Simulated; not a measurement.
**Calculated with an electronic-structure code: YVO4, relaxation**

The command:

```bash
dft run input.yaml --threads 2 --pin off --max-ram 2560MiB --backend cpu --events-out ev --progress --plain --runs-dir out
```

Input:

```yaml
crystal:
  lattice:
    - [-3.581595, 3.581595, 3.162901]
    - [3.581595, -3.581595, 3.162901]
    - [3.581595, 3.581595, -3.162901]
  atoms:
    - { symbol: V, position: [0.5, 0.5, 0.0] }
    - { symbol: V, position: [0.25, 0.75, 0.5] }
    - { symbol: "Y", position: [0.0, 0.0, 0.0] }
    - { symbol: "Y", position: [0.75, 0.25, 0.5] }
    - { symbol: O, position: [0.54, 0.35, 0.19] }
    - { symbol: O, position: [0.1, 0.41, 0.31] }
    - { symbol: O, position: [0.16, 0.35, 0.81] }
    - { symbol: O, position: [0.1, 0.79, 0.69] }
    - { symbol: O, position: [0.21, 0.9, 0.31] }
    - { symbol: O, position: [0.65, 0.46, 0.81] }
    - { symbol: O, position: [0.59, 0.9, 0.69] }
    - { symbol: O, position: [0.65, 0.84, 0.19] }
  symmetry: { tolerance: 0.0003 }
kpoints:
  mp_grid: { grid: [4, 4, 4], shift: [0, 0, 0] }
magnetization:
  spin_polarized: false
scf:
  occupations: { method: fermi_dirac }
  lower_state_search: "off"
hamiltonian:
  pseudopotentials: { kind: paw }
  xc: pbe
basis:
  ecutwfc: 420
  fft_grid_basis: typed
relax:
  max_steps: 60
  cell: { p_target: 0.0 }
  f_tol: 0.03
output:
  forces: true
  stress: true
  eigenvalues: true
  bader: true
  populations: true
  elf: true
  write_potential: true
  volumetric_format: npy
  dos:
    e_range: [-12, 8]
    de: 0.05
    projected: { site_lists: { O: [O], V: [V], "Y": ["Y"] } }
checkpoint:
  read: saved_state
```

Origin of the cell: a database entry, scaled a little.

The smearing width isn't typed, so it takes its default of 0.1 eV.

The saved state is a converged single point of the same cell.

Steps («new basis» is an SCF on plane waves selected anew at the same cell):

```json
{"step": "1", "ΔF (meV/atom)": "0.0", "max force component (eV/Å)": "2.408", "P (GPa)": "8.04", "volume (Å³)": "162.29", "SCF iterations": "6", "step was": "accepted"}
{"step": "2", "ΔF (meV/atom)": "-68.0", "max force component (eV/Å)": "0.709", "P (GPa)": "8.17", "volume (Å³)": "155.65", "SCF iterations": "7", "step was": "accepted"}
{"step": "3", "ΔF (meV/atom)": "-97.4", "max force component (eV/Å)": "0.175", "P (GPa)": "0.99", "volume (Å³)": "161.27", "SCF iterations": "7", "step was": "accepted"}
{"step": "4", "ΔF (meV/atom)": "-98.3", "max force component (eV/Å)": "0.130", "P (GPa)": "-0.01", "volume (Å³)": "162.55", "SCF iterations": "6", "step was": "accepted"}
{"step": "5", "ΔF (meV/atom)": "-98.6", "max force component (eV/Å)": "0.039", "P (GPa)": "-0.19", "volume (Å³)": "163.19", "SCF iterations": "6", "step was": "accepted"}
{"step": "6", "ΔF (meV/atom)": "-98.6", "max force component (eV/Å)": "0.004", "P (GPa)": "0.05", "volume (Å³)": "163.08", "SCF iterations": "5", "step was": "accepted"}
{"step": "7", "ΔF (meV/atom)": "-98.6", "max force component (eV/Å)": "0.000", "P (GPa)": "0.00", "volume (Å³)": "163.13", "SCF iterations": "6", "step was": "accepted"}
{"step": "8", "ΔF (meV/atom)": "-98.8", "max force component (eV/Å)": "0.000", "P (GPa)": "0.03", "volume (Å³)": "163.13", "SCF iterations": "5", "step was": "new basis"}
{"step": "9", "ΔF (meV/atom)": "-98.8", "max force component (eV/Å)": "0.001", "P (GPa)": "0.00", "volume (Å³)": "163.18", "SCF iterations": "5", "step was": "accepted"}
{"step": "10", "ΔF (meV/atom)": "-98.8", "max force component (eV/Å)": "0.001", "P (GPa)": "0.00", "volume (Å³)": "163.18", "SCF iterations": "5", "step was": "new basis"}
```

Step 1, with forces in eV/Å:

```xyz
12
Lattice="-3.582 3.582 3.163 3.582 -3.582 3.163 3.582 3.582 -3.163" Properties=species:S:1:pos:R:3:forces:R:3 pbc="T T T" step=1
V     0.000    0.000    3.163    0.000    0.000    0.000
V     3.582    0.000    1.581    0.000    0.000    0.000
Y     0.000    0.000    0.000    0.000    0.000    0.000
Y     0.000    3.582    1.581    0.000    0.000    0.000
O     0.000    1.361    2.214    0.000    1.831   -2.408
O     2.221    0.000    0.633   -1.831    0.000   -2.408
O     3.582    2.221   -0.949    0.000   -1.831   -2.408
O     4.943    0.000    0.633    1.831    0.000   -2.408
O     3.582   -1.361    2.530    0.000   -1.831    2.408
O     2.221    3.582    0.949   -1.831    0.000    2.408
O     3.582    1.361    2.530    0.000    1.831    2.408
O     1.361    0.000    4.112    1.831    0.000    2.408
```

Step 2, with forces in eV/Å:

```xyz
12
Lattice="-3.568 3.568 3.057 3.568 -3.568 3.057 3.568 3.568 -3.057" Properties=species:S:1:pos:R:3:forces:R:3 pbc="T T T" step=2
V     0.000    0.000    3.057    0.000    0.000    0.000
V     3.568    0.000    1.529    0.000    0.000    0.000
Y     0.000    0.000    0.000    0.000    0.000    0.000
Y     0.000    3.568    1.529    0.000    0.000    0.000
O     0.000    1.358    2.045    0.000    0.057   -0.709
O     2.209    0.000    0.517   -0.057    0.000   -0.709
O     3.568    2.209   -1.012    0.000   -0.057   -0.709
O     4.926    0.000    0.517    0.057    0.000   -0.709
O     3.568   -1.358    2.541    0.000   -0.057    0.709
O     2.209    3.568    1.012   -0.057    0.000    0.709
O     3.568    1.358    2.541    0.000    0.057    0.709
O     1.358    0.000    4.069    0.057    0.000    0.709
```

Step 3, with forces in eV/Å:

```xyz
12
Lattice="-3.568 3.568 3.166 3.568 -3.568 3.166 3.568 3.568 -3.166" Properties=species:S:1:pos:R:3:forces:R:3 pbc="T T T" step=3
V     0.000    0.000    3.166    0.000    0.000    0.000
V     3.568    0.000    1.583    0.000    0.000    0.000
Y     0.000    0.000    0.000    0.000    0.000    0.000
Y     0.000    3.568    1.583    0.000    0.000    0.000
O     0.000    1.330    2.078    0.000   -0.175   -0.016
O     2.238    0.000    0.495    0.175    0.000   -0.016
O     3.568    2.238   -1.088    0.000    0.175   -0.016
O     4.899    0.000    0.495   -0.175    0.000   -0.016
O     3.568   -1.330    2.672    0.000    0.175    0.016
O     2.238    3.568    1.088    0.175    0.000    0.016
O     3.568    1.330    2.672    0.000   -0.175    0.016
O     1.330    0.000    4.255   -0.175    0.000    0.016
```

Step 4, with forces in eV/Å:

```xyz
12
Lattice="-3.582 3.582 3.168 3.582 -3.582 3.168 3.582 3.582 -3.168" Properties=species:S:1:pos:R:3:forces:R:3 pbc="T T T" step=4
V     0.000    0.000    3.168    0.000    0.000    0.000
V     3.582    0.000    1.584    0.000    0.000    0.000
Y     0.000    0.000    0.000    0.000    0.000    0.000
Y     0.000    3.582    1.584    0.000    0.000    0.000
O     0.000    1.327    2.072    0.000   -0.130    0.030
O     2.255    0.000    0.488    0.130    0.000    0.030
O     3.582    2.255   -1.096    0.000    0.130    0.030
O     4.909    0.000    0.488   -0.130    0.000    0.030
O     3.582   -1.327    2.679    0.000    0.130   -0.030
O     2.255    3.582    1.096    0.130    0.000   -0.030
O     3.582    1.327    2.679    0.000   -0.130   -0.030
O     1.327    0.000    4.263   -0.130    0.000   -0.030
```

Step 5, with forces in eV/Å:

```xyz
12
Lattice="-3.594 3.594 3.159 3.594 -3.594 3.159 3.594 3.594 -3.159" Properties=species:S:1:pos:R:3:forces:R:3 pbc="T T T" step=5
V     0.000    0.000    3.159    0.000    0.000    0.000
V     3.594    0.000    1.580    0.000    0.000    0.000
Y     0.000    0.000    0.000    0.000    0.000    0.000
Y     0.000    3.594    1.580    0.000    0.000    0.000
O     0.000    1.324    2.061    0.000   -0.039    0.020
O     2.270    0.000    0.482    0.039    0.000    0.020
O     3.594    2.270   -1.098    0.000    0.039    0.020
O     4.917    0.000    0.482   -0.039    0.000    0.020
O     3.594   -1.324    2.678    0.000    0.039   -0.020
O     2.270    3.594    1.098    0.039    0.000   -0.020
O     3.594    1.324    2.678    0.000   -0.039   -0.020
O     1.324    0.000    4.257   -0.039    0.000   -0.020
```

Step 10, with forces in eV/Å:

```xyz
12
Lattice="-3.595 3.595 3.156 3.595 -3.595 3.156 3.595 3.595 -3.156" Properties=species:S:1:pos:R:3:forces:R:3 pbc="T T T" step=10
V     0.000    0.000    3.156    0.000    0.000    0.000
V     3.595    0.000    1.578    0.000    0.000    0.000
Y     0.000    0.000    0.000    0.000    0.000    0.000
Y     0.000    3.595    1.578    0.000    0.000    0.000
O     0.000    1.323    2.058    0.000   -0.001    0.001
O     2.272    0.000    0.480    0.001    0.000    0.001
O     3.595    2.272   -1.098    0.000    0.001    0.001
O     4.918    0.000    0.480   -0.001    0.000    0.001
O     3.595   -1.323    2.676    0.000    0.001   -0.001
O     2.272    3.595    1.098    0.001    0.000   -0.001
O     3.595    1.323    2.676    0.000   -0.001   -0.001
O     1.323    0.000    4.254   -0.001    0.000   -0.001
```

| Quantity | Value |
| --- | --- |
| Free energy lowered by | 98.8 meV/atom |
| Volume change | 0.54 % |
| Final pressure | 0.00 GPa |
| Relaxation steps listed | 10 |

Caveats: the database entry stands far from equilibrium and may be faulty; the relaxation held the start's symmetry, so the end may be a saddle point.

The run took 80 s on 2 threads of Intel(R) Xeon(R) CPU @ 2.60GHz (Ice Lake), with other jobs on the host, peak memory 0.61 GiB, from a saved density.
